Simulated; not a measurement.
CuO:

```xyz
4
Lattice="2.8795 0.0000 0.0000 0.0391 2.8793 0.0000 0.0175 0.0172 5.1763" Properties=species:S:1:pos:R:3 pbc="T T T"
Cu    0.0195    1.4396    0.0000
Cu    1.4485    0.0086    2.5882
O     2.8881    0.0177    3.8817
O     0.0479    2.8788    1.2947
```

The cell comes from a database or a generator and needn't be the stable form of this composition.

| Quantity | Value |
| --- | --- |
| Program | unnamed code |
| Task | relaxation of cell and atoms |
| Functional | PBE |
| Potentials or basis | built-in PAW |
| Cutoff | 420 eV (not typed: the program's choice for these potentials) |
| k mesh | 9 × 9 × 5 |
| Occupations | fermi-dirac, width 0.05 eV |
| Spin | no spin polarisation |

At the start: volume 10.73 Å³/atom.

Problem. Where does the relaxation end?

Solution. It ends after 8 steps and the volume is 11.20 Å³/atom (+4.4 %); space group P4_2/mmc (No. 131, to 0.05 Å).

Step by step:
```
step  energy change (eV)  largest force (eV/Å)  volume (Å³)
   1              0.0000                0.0116        42.92
   2             -0.0246                0.0084        43.84
   3             -0.0291                0.0045        44.63
   4             -0.0289                0.0031        44.68
   5             -0.0381                0.0032        44.68
   6             -0.0379                0.0004        44.79
   7             -0.0378                0.0001        44.80
   8             -0.0384                0.0001        44.80
```

Final structure:
```
Cu O
1.0
     2.94972   -0.01622   -0.00408
     0.02381    2.94964   -0.00406
     0.01050    0.01037    5.14878
Cu O
2 2
Direct
  0.00000 0.50000 0.00000
  0.50000 0.00000 0.50000
  0.99977 0.00023 0.75000
  0.00023 0.99977 0.25000
```

Caveat: the plane-wave basis is chosen anew once the cell has moved, so the energies of steps on either side of that aren't comparable; the pressure holds a Pulay correction of +0.6 GPa for the finite cutoff; the run has no spin polarisation.

Time and hardware: a run of the PBE cell relaxation behind this (4 atoms in its input) took 61 s on 2 threads of Arm Neoverse V1, with a peak memory of 0.49 GiB. The command was `dft run input.yaml --threads 2 --pin off --max-ram 5632MiB --backend cpu --events-out ev --progress --plain --runs-dir out`. The host was shared, so the time is rough. The program was a development build.
